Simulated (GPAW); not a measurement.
A run of GPAW 26.7.0 is set up as follows.

Contents of run.py:

```python
from ase import Atoms
from ase.filters import FrechetCellFilter
from ase.io import write
from ase.optimize import FIRE
from gpaw import GPAW, PW

atoms = Atoms(['Ag'],
              cell=[[0.0, 2.04275, 2.04275],
                    [2.04275, 0.0, 2.04275],
                    [2.04275, 2.04275, 0.0]],
              scaled_positions=[[0.0, 0.0, 0.0]],
              pbc=True)

calc = GPAW(mode=PW(600),
            xc='revPBE',
            kpts={'size': (11, 11, 11), 'gamma': True},
            occupations={'name': 'fermi-dirac', 'width': 0.05},
            nbands=18,
            convergence={'density': 1e-05, 'forces': 0.0001},
            maxiter=150,
            txt='gpaw.txt')
atoms.calc = calc
opt = FIRE(FrechetCellFilter(atoms), trajectory='relax.traj', logfile='-')
done = opt.run(fmax=0.01, steps=100)
calc.write('gs.gpw')
write('result.traj', atoms)
print('Converged:', done)
print('Cell:', atoms.cell.cellpar().round(4))
print('Volume:', round(atoms.get_volume(), 4))
print(atoms.get_scaled_positions().round(5))
```

Potentials or basis: the program's PAW data sets (release 1.2.1) made for this functional, pw.

Launch:

```sh
$ OMP_NUM_THREADS=1 python run.py
```

Predict the band gap on the k mesh.

none (metal or under the smearing width).

Predict the space group after relaxing (to 0.05 Å).

Fm-3m (No. 225).

The path:
```csv
step,energy change (eV),largest force (eV/Å),pressure (GPa),volume (Å³)
1,0.0000,0.0000,7.30,17.05
2,-0.0147,0.0000,4.70,17.45
3,-0.0265,0.0000,1.10,18.14
4,-0.0238,0.0000,-2.00,18.92
5,-0.0242,0.0000,-1.88,18.89
6,-0.0249,0.0000,-1.66,18.83
7,-0.0258,0.0000,-1.33,18.73
8,-0.0266,0.0000,-0.91,18.62
9,-0.0271,0.0000,-0.41,18.49
10,-0.0273,0.0000,0.13,18.36
11,-0.0273,0.0000,0.13,18.36
12,-0.0273,0.0000,0.12,18.36
13,-0.0273,0.0000,0.12,18.36
14,-0.0273,0.0000,0.11,18.37
15,-0.0273,0.0000,0.10,18.37
16,-0.0273,0.0000,0.09,18.37
```

Caveat: the real-space grid changes only in steps as the cell moves. Zero-point motion and thermal expansion aren't in these numbers.

Run time: the revPBE cell relaxation behind this needed 2.2 min (wall time) on one thread of Arm Neoverse V2. The host was shared, so the time is rough.
